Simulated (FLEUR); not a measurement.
The system is SiO2.

```xyz
6
Lattice="4.2332 0.0000 0.0000 0.0000 4.2332 0.0000 0.0000 0.0000 2.6935" Properties=species:S:1:pos:R:3 pbc="T T T"
Si    0.0000    0.0000    0.0000
Si    2.1166    2.1166    1.3467
O     3.4155    0.8177    1.3467
O     1.2989    1.2989    0.0000
O     0.8177    3.4155    1.3467
O     2.9343    2.9343    0.0000
```

The cell comes from a database or a generator and needn't be the stable form of this composition.

Base run:

| Item | Value |
| --- | --- |
| Program | FLEUR MaX-R8.1 (later development tree) |
| Functional | r2SCAN |
| Potentials or basis | all-electron |
| Basis | FLAPW |
| Kmax | 5.9 1/bohr |
| k mesh | 6 × 6 × 10 |
| Occupations | fermi-dirac, width 0.05 eV |
| Spin | no spin polarisation |

Its results: band gap on the k mesh 5.99 eV, direct.

Q: The run is repeated on the same cell with these changes: functional from r2SCAN to LDA. What comes out?

A: Band gap on the k mesh 5.02 eV, direct.

r2SCAN gives the wider gap, since meta-GGAs in the generalised Kohn-Sham scheme recover part of the derivative discontinuity.

Caveats: the meta-GGA is that of a development version, with a GGA for the radial functions and cores and without core tails (some runs).

Wall time of the runs with 6 atoms in the input: r2SCAN band structure, 1.9 min on 4 MPI ranks of Intel Xeon 6975P-C (Granite Rapids); LDA band structure, 3 min on 4 MPI ranks of Arm Neoverse V1. Each time covers all that its run computed. The hosts were shared with other jobs.
